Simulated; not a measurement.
# SrGaSiH: response to strain

Aim: deform SrGaSiH (zz strain of -2 %) and compute stress, forces and field gradients with LAPW, PAW and all-electron datasets made for the crystal.

Computed with an electronic-structure code (DFT PBEsol, scalar-relativistic, unless a step's input says otherwise).

### 1 Starting point

Symmetry: P3m1, No. 156, trigonal system. The conventional cell has a = 4.188 Å, b = 4.188 Å, c = 5.003 Å, α = 90.00°, β = 90.00°, γ = 120.00°. Around Sr (site symmetry 3m) lie 3 H at 2.47 Å. Ga (site symmetry 3m) has 1 H at 1.77 Å and 3 Si at 2.47 Å in its first shell of neighbours. Si (site symmetry 3m) is surrounded by 3 Ga at 2.47 Å. Around H (site symmetry 3m) lie 1 Ga at 1.77 Å and 3 Sr at 2.47 Å.

As a file:

```cif
data_structure
_symmetry_space_group_name_H-M 'P3m1'
_symmetry_Int_Tables_number 156
_cell_length_a 4.1881
_cell_length_b 4.1881
_cell_length_c 5.0025
_cell_angle_alpha 90.000
_cell_angle_beta 90.000
_cell_angle_gamma 120.000
_cell_volume 75.99
loop_
_atom_site_label
_atom_site_type_symbol
_atom_site_symmetry_multiplicity
_atom_site_Wyckoff_symbol
_atom_site_fract_x
_atom_site_fract_y
_atom_site_fract_z
_atom_site_occupancy
Sr1 Sr 1 a 0.00000 0.00000 0.00000 1
Ga1 Ga 1 c 0.66667 0.33333 0.54940 1
Si1 Si 1 b 0.33333 0.66667 0.44440 1
H1 H 1 c 0.66667 0.33333 0.90310 1
```

The file gives the conventional cell by its symmetry; the runs use the cell typed in the input.

Atoms are numbered in the order of the input: Sr1, Ga2, Si3, H4.

### 2 The deformed structure

Space group P3m1 before, P3m1 after.

### 3 LAPW, all electrons

input.yaml reads:

```yaml
crystal:
  lattice:
    - [4.1880995698, 0.0, 0.0]
    - [-2.0940497849, 3.627000621, 0.0]
    - [0.0, 0.0, 4.90245]
  atoms:
    - { symbol: Sr, position: [0.0, 0.0, 0.0] }
    - { symbol: Ga, position: [0.6666666667, 0.3333333333, 0.5494] }
    - { symbol: Si, position: [0.3333333333, 0.6666666667, 0.4444] }
    - { symbol: H, position: [0.6666666667, 0.3333333333, 0.9031] }
kpoints:
  mp_grid: { grid: [7, 7, 5] }
  band_path:
    path:
      - [0.0, 0.0, 0.0]
      - [0.5, 0.0, 0.0]
      - [0.3333333333, 0.3333333333, 0.0]
      - [0.0, 0.0, 0.0]
      - [0.0, 0.0, 0.5]
      - [0.5, 0.0, 0.5]
      - [0.3333333333, 0.3333333333, 0.5]
      - [0.0, 0.0, 0.5]
      - [0.5, 0.0, 0.5]
    npoints: 5
scf:
  occupations: { method: fermi_dirac, width: 0.02 }
hamiltonian:
  xc: pbesol
  pseudopotentials: { kind: all_electron, lapw: { basis_error: 0.0005 } }
output:
  forces: true
  stress: true
  eigenvalues: true
```

Launch:

```console
$ dft run input.yaml --threads 1 --pin off --max-ram 4096MiB --backend cpu --events-out ev --progress --plain --runs-dir out
```

Log (excerpt; [...] marks lines left out):

```text
[...]
Pseudopotentials: kind: all_electron
Pseudopotential: Sr, LAPW, valence charge 28, Koelling and Harmon's equation, gaussian nucleus
Pseudopotential: Ga, LAPW, valence charge 21, Koelling and Harmon's equation, gaussian nucleus
Pseudopotential: Si, LAPW, valence charge 12, Koelling and Harmon's equation, gaussian nucleus
Pseudopotential: H, LAPW, valence charge 1, Koelling and Harmon's equation, gaussian nucleus
Functional definition: PBEsol
[...]
Crystal: 4 atoms, lattice volume = 74.469 Å³
Basis set: ecut = 399.1098797183389 eV, 1347 PW (Γ), exchange–correlation at level 2
Bands: 38, of which v1, the nominal top of the filled ones, is band 31 counted from 1 (30 counted from 0)
Symmetry: 6 space group operations
Space group: P3m1 (ITA 156), of the structure as read, at distance tolerance 4.2e-5 Å
k-points: 32 of 245 (time reversal used)
[...]
SCF iter   1: F=—  HF=-147223.092315 eV  |F-HF|=—  |Δ(HF+E_count)|=         —  Δρ=3.63e-2  dr2=1.17e0  ethr=1.89e-3  ⟨swp⟩=2.0  Hψ=7929  notcnv=0
[...]
the basis was enlarged: its passes take 274.8 KiB over the memory plan, 1 of 1 planned eigensolver slots
[...]
SCF iter   9: F=-147222.601802 eV  HF=-147222.601802 eV  |F-HF|=4.34e-9  |Δ(HF+E_count)|=   4.22e-9  Δρ=3.60e-6  dr2=1.24e-8  ethr=2.05e-10  ⟨swp⟩=3.0  Hψ=3382  notcnv=0
[...]
NSCF: frozen V_eff on 41 k-points
SCF converged after 9 iterations
Free energy (F): -147222.601802 eV
[...]
E sigma→0 (E₀):  -147222.601802 eV
Entropy (-TS):   -0.000000 eV (-0.000 meV/atom)
Fermi energy:    9.639897 eV
[...]
--- Forces (eV/Å), atoms counted from 1 ---
  atom   1  Sr    -0.00000000    -0.00000000    -0.02293856
  atom   2  Ga     0.00000000    -0.00000000    -0.09355175
  atom   3  Si    -0.00000000     0.00000000     0.01195937
  atom   4  H      0.00000000     0.00000000     0.10452713
[...]
--- Stress (GPa, compression-positive) ---
       -1.926466       0.000000      -0.000000
        0.000000      -1.926466      -0.000000
       -0.000000      -0.000000      -0.954572
  P = ⅓ Tr σ = -1.6025 GPa (-16.025 kbar)
--- Band table (eV; the first three rows and the last of 32) ---
[...]
```

Wall time 42 s (1 thread of Intel Xeon 6975P-C (Granite Rapids), shared host); peak memory 0.53 GiB.

In short: pressure -1.60 GPa; gap 0.28 eV, indirect from A to M; largest force 0.105 eV/Å.

### 4 Frozen-core PAW

input.yaml reads:

```yaml
crystal:
  lattice:
    - [4.1880995698, 0.0, 0.0]
    - [-2.0940497849, 3.627000621, 0.0]
    - [0.0, 0.0, 4.90245]
  atoms:
    - { symbol: Sr, position: [0.0, 0.0, 0.0] }
    - { symbol: Ga, position: [0.6666666667, 0.3333333333, 0.5494] }
    - { symbol: Si, position: [0.3333333333, 0.6666666667, 0.4444] }
    - { symbol: H, position: [0.6666666667, 0.3333333333, 0.9031] }
kpoints:
  mp_grid: { grid: [7, 7, 5] }
scf:
  occupations: { method: fermi_dirac, width: 0.02 }
hamiltonian:
  xc: pbesol
  pseudopotentials: { kind: paw }
output:
  forces: true
  stress: true
  eigenvalues: true
  efg: { contact_densities: true }
```

Launch:

```console
$ dft run input.yaml --threads 1 --pin off --max-ram 4096MiB --backend cpu --events-out ev --progress --plain --runs-dir out
```

Log (excerpt; [...] marks lines left out):

```text
Sr: output.efg is read without spin–orbit coupling, which moves field gradients at and beside such atoms by some per cent and up to a factor of two; PAW files take it under magnetization.noncollinear and magnetization.spin_orbit
[...]
Pseudopotentials: kind: paw
Pseudopotential: Sr, paw, valence charge 10, recommended cutoff 420 eV (normal)
Pseudopotential: Ga, paw, valence charge 13, recommended cutoff 420 eV (normal)
Pseudopotential: Si, paw, valence charge 4, recommended cutoff 420 eV (normal)
Pseudopotential: H, paw, valence charge 1, recommended cutoff 420 eV (normal)
[... 1 set-up line as earlier in the session ...]
[...]
Crystal: 4 atoms, lattice volume = 74.469 Å³
Basis set: ecut = 420 eV, 1439 PW (Γ), exchange–correlation on 60×60×72 points (8 copies of the dense FFT grid, shifted against one another)
[...]
  P = ⅓ Tr σ = -1.5929 GPa (-15.929 kbar)
--- PAW observables at the nuclei: V_zz in 10²¹ V/m², potentials from the cell's mean, atoms counted from 1 ---
  atom   1  Sr V_zz =    +3.505108   η = 0.0000   by run symmetry: allowed
            electrostatic potential = -5508.633379 V   contact ρ = 400382.085040 e/Å³
  atom   2  Ga V_zz =    +4.653581   η = 0.0000   by run symmetry: allowed
            electrostatic potential = -4130.816156 V   contact ρ = 187048.871734 e/Å³
  atom   3  Si V_zz =    -2.936456   η = 0.0000   by run symmetry: allowed
            electrostatic potential = -1360.584540 V   contact ρ = 12762.433446 e/Å³
  atom   4  H  V_zz =    +0.362189   η = 0.0000   by run symmetry: allowed
            electrostatic potential = -43.042789 V   contact ρ = 2.724576 e/Å³
--- Band table (eV; the first three rows and the last of 32) ---
  k-point 0: bands = ["-27.0870", "-9.2461", "-9.0516", "-9.0516", "-6.9123", "-6.8416", "-6.8416", "-6.8024", "-6.8024", "-2.1841", "3.5120", "6.3093", "7.2473", "7.2473", "8.8044", "11.0817", "11.0817", "12.3203"]
[...]
```

Run time: 3.9 s. Hardware: 1 thread of Intel Xeon 6975P-C (Granite Rapids), shared host; peak memory 0.47 GiB.

This run gives: pressure -1.59 GPa; gap on the k mesh 0.57 eV (an odd mesh misses the zone boundary); largest force 0.106 eV/Å; Vzz Sr1 3.51 (η = 0.00), Ga2 4.65 (η = 0.00), Si3 -2.94 (η = 0.00), H4 0.36 (η = 0.00) (10²¹ V/m²).

### 5 Datasets made for this crystal

input.yaml: that of step 4 with these lines changed.

```diff
@@ -16,3 +16,3 @@
   xc: pbesol
-  pseudopotentials: { kind: paw }
+  pseudopotentials: { kind: all_electron, datasets: crystal }
 output:
```

Launch:

```console
$ dft run input.yaml --threads 1 --pin off --max-ram 4096MiB --backend cpu --events-out ev --progress --plain --runs-dir out
```

Log (excerpt; [...] marks lines left out):

```text
[...]
Sr: output.efg is read without spin–orbit coupling, which moves field gradients at and beside such atoms by some per cent and up to a factor of two; PAW files take it under magnetization.noncollinear and magnetization.spin_orbit
[...]
[... 1 set-up line as earlier in the session ...]
Pseudopotential: Sr, paw, valence charge 10, recommended cutoff 360 eV (normal), Koelling and Harmon's equation, gaussian nucleus
Pseudopotential: Ga, paw, valence charge 13, recommended cutoff 360 eV (normal), Koelling and Harmon's equation, gaussian nucleus
Pseudopotential: Si, paw, valence charge 4, recommended cutoff 360 eV (normal), Koelling and Harmon's equation, gaussian nucleus
Pseudopotential: H, paw, valence charge 1, recommended cutoff 360 eV (normal), Koelling and Harmon's equation, gaussian nucleus
[... 1 set-up line as earlier in the session ...]
[...]
Crystal: 4 atoms, lattice volume = 74.469 Å³
[...]
  P = ⅓ Tr σ = -1.6024 GPa (-16.024 kbar)
--- PAW observables at the nuclei: V_zz in 10²¹ V/m², potentials from the cell's mean, atoms counted from 1 ---
  atom   1  Sr V_zz =    +3.461764   η = 0.0000   by run symmetry: allowed
            electrostatic potential = -5506.753112 V   contact ρ = 400448.427923 e/Å³
  atom   2  Ga V_zz =    +4.659758   η = 0.0000   by run symmetry: allowed
            electrostatic potential = -4129.193439 V   contact ρ = 187116.882118 e/Å³
  atom   3  Si V_zz =    -2.980232   η = 0.0000   by run symmetry: allowed
            electrostatic potential = -1359.067864 V   contact ρ = 12771.326349 e/Å³
  atom   4  H  V_zz =    +0.347732   η = 0.0000   by run symmetry: allowed
            electrostatic potential = -43.059952 V   contact ρ = 2.728966 e/Å³
--- Band table (eV; the first three rows and the last of 32) ---
  k-point 0: bands = ["-25.5717", "-7.7311", "-7.5367", "-7.5367", "-5.3838", "-5.3152", "-5.3152", "-5.2751", "-5.2751", "-0.6688", "5.0263", "7.8233", "8.7621", "8.7621", "10.3225", "12.5980"]
[...]
```

Wall time 9.4 s (1 thread of Intel Xeon 6975P-C (Granite Rapids), shared host); peak memory 0.72 GiB.

Result: pressure -1.60 GPa; gap on the k mesh 0.58 eV (an odd mesh misses the zone boundary); largest force 0.105 eV/Å; Vzz Sr1 3.46 (η = 0.00), Ga2 4.66 (η = 0.00), Si3 -2.98 (η = 0.00), H4 0.35 (η = 0.00) (10²¹ V/m²).

### 6 Side by side

Stress (GPa, compression positive):

```
          method     xx     yy     zz    yz    xz    xy
            LAPW  -1.93  -1.93  -0.95  0.00  0.00  0.00
             PAW  -1.92  -1.92  -0.95  0.00  0.00  0.00
crystal datasets  -1.93  -1.93  -0.96  0.00  0.00  0.00
```

Forces (eV/Å):

```
atom  LAPW x  LAPW y  LAPW z  PAW x  PAW y   PAW z  crystal datasets x  crystal datasets y  crystal datasets z
 Sr1   0.000   0.000  -0.023  0.000  0.000  -0.024               0.000               0.000              -0.023
 Ga2   0.000   0.000  -0.094  0.000  0.000  -0.095               0.000               0.000              -0.094
 Si3   0.000   0.000   0.012  0.000  0.000   0.013               0.000               0.000               0.012
  H4   0.000   0.000   0.105  0.000  0.000   0.106               0.000               0.000               0.105
```

| method | pressure (GPa) | gap on the k mesh (eV) | largest force (eV/Å) | Vzz Sr1 (10²¹ V/m²) | Vzz Ga2 (10²¹ V/m²) | Vzz Si3 (10²¹ V/m²) | SCF cycles, by the record's count |
| --- | --- | --- | --- | --- | --- | --- | --- |
| LAPW | -1.60 | 0.58 | 0.105 | – | – | – | 9 |
| PAW | -1.59 | 0.57 | 0.106 | 3.51 | 4.65 | -2.94 | 7 |
| crystal datasets | -1.60 | 0.58 | 0.105 | 3.46 | 4.66 | -2.98 | 8 |

### 7 Summary of results

```
                                 quantity                                              value
                                 pressure  LAPW -1.60, PAW -1.59, crystal datasets -1.60 GPa
largest shear or deviatoric stress (LAPW)                                           0.65 GPa
```

**Reading.** The largest part of the stress beyond the pressure is 0.65 GPa in size, in the zz component; the atoms are carried along and not relaxed. No run of the undeformed cell stands beside it, so pressure and stress hold what the given cell had before the change, as far as its symmetry allows. PAW: stress within 0.01 GPa of LAPW, forces within 2 meV/Å. Crystal datasets: stress within 0.01 GPa of LAPW, forces within 1 meV/Å.
